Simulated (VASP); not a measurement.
# MgF2 (Sellaite) (P4_2/mnm) in VASP: dielectric tensor with PBEsol

Aim: the dielectric tensor of MgF2 (Sellaite) with PBEsol.

All numbers are computed with VASP 6.6.1; they aren't measurements. Logs are shortened: lines on timing, memory, paths and dates and some standing lists are left out, and cuts for length are marked.

## 1. The cell of the first run

It takes space group P4_2/mnm (No. 136, tetragonal). The conventional cell has a = 4.640 Å, b = 4.640 Å, c = 3.063 Å, α = 90.00°, β = 90.00°, γ = 90.00°. Within 2.6 Å of Mg (site symmetry mmm) lie 6 F at 1.99 to 2.00 Å. F (site symmetry m2m) has 3 Mg at 1.99 to 2.00 Å and 1 F at 2.58 Å within 2.6 Å.

## 2. Dielectric tensor, PBEsol

Contents of INCAR:

```
SYSTEM = MgF2
PREC     = Accurate       ! precision mode
ENCUT    = 520            ! plane-wave cutoff, eV
EDIFF    = 1E-8           ! SCF threshold, eV
ISMEAR   = 0              ! smearing method
SIGMA    = 0.01           ! smearing width, eV
LREAL    = .FALSE.        ! projectors in reciprocal space
LASPH    = .TRUE.         ! aspherical terms in the spheres
NELM     = 80             ! most SCF steps
ALGO     = Normal         ! electronic algorithm
ISIF     = 2              ! what is computed and relaxed
LWAVE    = .FALSE.        ! write WAVECAR
LCHARG   = .FALSE.        ! write CHGCAR
GGA      = PS             ! functional
LEPSILON = .TRUE.         ! dielectric tensor by DFPT
```

Contents of KPOINTS:

```
regular mesh
0
G
  5 5 7
  0 0 0
```

Contents of POSCAR:

```
MgF2
1.0
    4.6400257257      0.0000000000      0.0000000000
    0.0000000000      4.6400257257      0.0000000000
    0.0000000000      0.0000000000      3.0630899260
Mg F
2 4
Direct
    0.0000000000      0.0000000000      0.0000000000
    0.5000000000      0.5000000000      0.5000000000
    0.3033947470      0.3033947470      0.0000000000
    0.1966052530      0.8033947470      0.5000000000
    0.6966052530      0.6966052530      0.0000000000
    0.8033947470      0.1966052530      0.5000000000
```

Potentials or basis: VASP PAW PBE potentials, release 64 (Mg, F).

Started as:

```console
$ cat potpaw_PBE.64/Mg/POTCAR potpaw_PBE.64/F/POTCAR > POTCAR
$ mpirun -np 1 vasp_std > vasp.out
```

OUTCAR:

```text
SYSTEM = MgF2
   PREC = Accurate
   ENCUT = 520
   EDIFF = 1E-8
   ISMEAR = 0
   LREAL = .FALSE.
   LASPH = .TRUE.
   NELM = 80
   ISIF = 2
   GGA = PS
   LEPSILON = .TRUE.

 ion  position               nearest neighbor table
   1  0.000  0.000  0.000-   3 1.99   5 1.99   4 2.00   6 2.00   4 2.00   6 2.00   2 3.62   2 3.62
                             2 3.62   2 3.62   2 3.62   2 3.62   2 3.62   2 3.62
   2  0.500  0.500  0.500-   4 1.99   6 1.99   5 2.00   3 2.00   3 2.00   5 2.00   1 3.62   1 3.62
                             1 3.62   1 3.62   1 3.62   1 3.62   1 3.62   1 3.62
   3  0.303  0.303  0.000-   1 1.99   2 2.00   2 2.00
   4  0.197  0.803  0.500-   2 1.99   1 2.00   1 2.00
   5  0.697  0.697  0.000-   1 1.99   2 2.00   2 2.00
   6  0.803  0.197  0.500-   2 1.99   1 2.00   1 2.00

  LATTYP: Found a simple tetragonal cell.
 ALAT       =     4.6400257257
 C/A-ratio  =     0.6601450309

  Lattice vectors:

 A1 = (   4.6400257257,   0.0000000000,   0.0000000000)
 A2 = (   0.0000000000,   4.6400257257,   0.0000000000)
 A3 = (   0.0000000000,   0.0000000000,   3.0630899260)

Analysis of symmetry for initial positions (statically):
=====================================================================
 Subroutine PRICEL returns:
 Original cell was already a primitive cell.

 Routine SETGRP: Setting up the symmetry group for a
 simple tetragonal supercell.

 Subroutine GETGRP returns: Found 16 space group operations
 (whereof  8 operations were pure point group operations)
 out of a pool of 16 trial point group operations.

The static configuration has the point symmetry D_2h.
 The point group associated with its full space group is D_4h.

Analysis of symmetry for dynamics (positions and initial velocities):
=====================================================================
 Subroutine PRICEL returns:
 Original cell was already a primitive cell.

 Routine SETGRP: Setting up the symmetry group for a
 simple tetragonal supercell.

 Subroutine GETGRP returns: Found 16 space group operations
 (whereof  8 operations were pure point group operations)
 out of a pool of 16 trial point group operations.

The dynamic configuration has the point symmetry D_2h.
 The point group associated with its full space group is D_4h.

 Subroutine INISYM returns: Found 16 space group operations
 (whereof  8 operations are pure point group operations),
 and found     1 'primitive' translations

----------------------------------------------------------------------------------------

                                     Primitive cell

  volume of cell :      65.9478

  direct lattice vectors                    reciprocal lattice vectors
     4.640025726  0.000000000  0.000000000     0.215516046  0.000000000  0.000000000
     0.000000000  4.640025726  0.000000000     0.000000000  0.215516046  0.000000000
     0.000000000  0.000000000  3.063089926     0.000000000  0.000000000  0.326467725

  length of vectors
     4.640025726  4.640025726  3.063089926     0.215516046  0.215516046  0.326467725

  position of ions in fractional coordinates (direct lattice)
     0.000000000  0.000000000  0.000000000
     0.500000000  0.500000000  0.500000000
     0.303394747  0.303394747  0.000000000
     0.196605253  0.803394747  0.500000000
     0.696605253  0.696605253  0.000000000
     0.803394747  0.196605253  0.500000000

  ion indices of the primitive-cell ions
   primitive index   ion index
                 1           1
                 2           2
                 3           3
                 4           4
                 5           5
                 6           6

[... 106 lines left out ...]
 NGX is ok and might be reduce to    36
   NGX = 17   NGY = 17   NGZ = 11

--------------------------------------- Ionic step        1  -------------------------------------------

 number of electron      32.0000032 magnetization

 E-fermi :  -1.2320     XC(G=0):  -9.9396

 val. band max:       -1.3645514105   @ k =   0.0000   0.0000   0.0000
 cond. band min:       5.4919167758   @ k =   0.0000   0.0000   0.0000
 fundamental gap:      6.8564681864
 Fermi energy:        -1.2320330959

 k-point     1 :       0.0000    0.0000    0.0000
  band No.  band energies     occupation
      1     -21.9771      2.00000
      2     -21.1701      2.00000
      3     -21.1701      2.00000
      4     -21.0825      2.00000
      5      -5.4563      2.00000
      6      -3.8610      2.00000
[... 541 lines left out ...]
     19      11.6406      0.00000
     20      12.0600      0.00000

  FORCE on cell =-STRESS in cart. coord.  units (eV):
  Direction    XX          YY          ZZ          XY          YZ          ZX
  --------------------------------------------------------------------------------------
  -------------------------------------------------------------------------------------
  Total       -0.3589503     -0.3589503     -0.3777089      0.0000000      0.0000000      0.0000000
  in kB       -8.7205595     -8.7205595     -9.1762934      0.0000000      0.0000000      0.0000000
  external PRESSURE =      -8.8724708 kB  Pullay stress =       0.0000000 kB

 VOLUME and BASIS-vectors are now :
 -----------------------------------------------------------------------------
  energy-cutoff  :      520.00
  volume of cell :       65.95
      direct lattice vectors                 reciprocal lattice vectors
     4.640025726  0.000000000  0.000000000     0.215516046  0.000000000  0.000000000
     0.000000000  4.640025726  0.000000000     0.000000000  0.215516046  0.000000000
     0.000000000  0.000000000  3.063089926     0.000000000  0.000000000  0.326467725

 POSITION                                       TOTAL-FORCE (eV/Angst)
 -----------------------------------------------------------------------------------
      0.00000      0.00000      0.00000         0.000000      0.000000     -0.000000
      2.32001      2.32001      1.53154         0.000000      0.000000     -0.000000
      1.40776      1.40776      0.00000         0.001463      0.001463     -0.000000
      0.91225      3.72777      1.53154        -0.001463      0.001463     -0.000000
      3.23227      3.23227      0.00000        -0.001463     -0.001463      0.000000
      3.72777      0.91225      1.53154         0.001463     -0.001463     -0.000000
 -----------------------------------------------------------------------------------
    total drift:                                0.000000      0.000000      0.000000

  FREE ENERGIE OF THE ION-ELECTRON SYSTEM (eV)
  ---------------------------------------------------
  free  energy   TOTEN  =       -32.5997069001 eV

  energy  without entropy=      -32.5997069001  energy(sigma->0) =      -32.59970690

 HEAD OF MICROSCOPIC STATIC DIELECTRIC TENSOR (INDEPENDENT PARTICLE, excluding Hartree and local field effects)
 ------------------------------------------------------
           2.017850     0.000000     0.000000
           0.000000     2.017850     0.000000
           0.000000     0.000000     2.061168
 ------------------------------------------------------

 Free energy of the ion-electron system (eV)
  ---------------------------------------------------
  ---------------------------------------------------
  free energy    TOTEN  =        -0.19627870 eV

  energy without entropy =       -0.19627870

------------------------ aborting loop because EDIFF is reached ----------------------------------------

--------------------------------------- Ionic step        2  -------------------------------------------

------------------------ aborting loop because EDIFF is reached ----------------------------------------

--------------------------------------- Ionic step        3  -------------------------------------------

 Free energy of the ion-electron system (eV)
  ---------------------------------------------------
  ---------------------------------------------------
  free energy    TOTEN  =        -0.20376530 eV

  energy without entropy =       -0.20376530

------------------------ aborting loop because EDIFF is reached ----------------------------------------

 PIEZOELECTRIC TENSOR FIELD DIRECTION 3  (e Angst)
 -----------------------------------------------------------------------------
     0.00020  0.00000  0.00000           ( -0.00000  0.00000  0.00000)
     0.00000  0.00020  0.00000           (  0.00000 -0.00000  0.00000)
     0.00000  0.00000 -0.00183           (  0.00000  0.00000 -0.00008)

 PIEZOELECTRIC TENSOR FIELD DIRECTION 3  (C/m^2)
 -----------------------------------------------------------------------------
     0.00005  0.00000  0.00000
     0.00000  0.00005  0.00000
     0.00000  0.00000 -0.00045

 MACROSCOPIC STATIC DIELECTRIC TENSOR (including local field effects in DFT)
 ------------------------------------------------------
           1.986270     0.000000     0.000000
           0.000000     1.986270     0.000000
           0.000000     0.000000     2.019505
 ------------------------------------------------------

 PIEZOELECTRIC TENSOR (including local field effects)  for field in x, y, z        (e  Angst)
          XX          YY          ZZ          XY          YZ          ZX
  --------------------------------------------------------------------------------
  x     0.00000     0.00000     0.00000     0.00000     0.00000     0.00000
  y     0.00000     0.00000     0.00000     0.00000     0.00000     0.00000
  z     0.00000     0.00000     0.00000     0.00000     0.00000     0.00000

 PIEZOELECTRIC TENSOR (including local field effects)  for field in x, y, z        (C/m^2)
          XX          YY          ZZ          XY          YZ          ZX
  --------------------------------------------------------------------------------
  x     0.00000     0.00000     0.00000     0.00000     0.00000     0.00000
  y     0.00000     0.00000     0.00000     0.00000     0.00000     0.00000
  z     0.00000     0.00000     0.00000     0.00000     0.00000     0.00000

 BORN EFFECTIVE CHARGES (including local field effects) (in |e|, cummulative output)
 ---------------------------------------------------------------------------------
 ion    1
    1     1.97007     0.04026     0.00000
    2     0.04026     1.97007     0.00000
    3     0.00000     0.00000     2.06003
 ion    2
    1     1.97007    -0.04026     0.00000
    2    -0.04026     1.97007     0.00000
    3     0.00000     0.00000     2.06003
 ion    3
    1    -0.98503    -0.20036     0.00000
    2    -0.20036    -0.98503     0.00000
    3     0.00000     0.00000    -1.03001
 ion    4
    1    -0.98503     0.20036     0.00000
    2     0.20036    -0.98503     0.00000
    3     0.00000     0.00000    -1.03001
 ion    5
    1    -0.98503    -0.20036     0.00000
    2    -0.20036    -0.98503     0.00000
    3     0.00000     0.00000    -1.03001
 ion    6
    1    -0.98503     0.20036     0.00000
    2     0.20036    -0.98503     0.00000
    3     0.00000     0.00000    -1.03001
```

Run time: 8 min. Hardware: 1 thread of Intel Xeon 8259CL, shared host; peak memory 0.28 GiB.

What came out:

| Quantity | Value |
| --- | --- |
| Band gap on the k mesh | 6.86 eV, direct |
| Electronic dielectric tensor (diagonal) | 1.99, 1.99, 2.02 |
| Born charges (mean of the diagonal) | Mg +2.00; F -1.00 e |

Electronic dielectric tensor:
```
1.99 0.00 0.00
0.00 1.99 0.00
0.00 0.00 2.02
```

Born effective charge tensors (e):
atom 1, Mg
```
1.97 0.04 0.00
0.04 1.97 0.00
0.00 0.00 2.06
```
atom 2, Mg
```
 1.97 -0.04  0.00
-0.04  1.97  0.00
 0.00  0.00  2.06
```
atom 3, F
```
-0.99 -0.20  0.00
-0.20 -0.99  0.00
 0.00  0.00 -1.03
```
atom 4, F
```
-0.99  0.20  0.00
 0.20 -0.99  0.00
 0.00  0.00 -1.03
```
atom 5, F
```
-0.99 -0.20  0.00
-0.20 -0.99  0.00
 0.00  0.00 -1.03
```
atom 6, F
```
-0.99  0.20  0.00
 0.20 -0.99  0.00
 0.00  0.00 -1.03
```

Caveat: the PAW data sets were made with another functional, which shifts forces and pressure a little. A k mesh can miss the band edges.
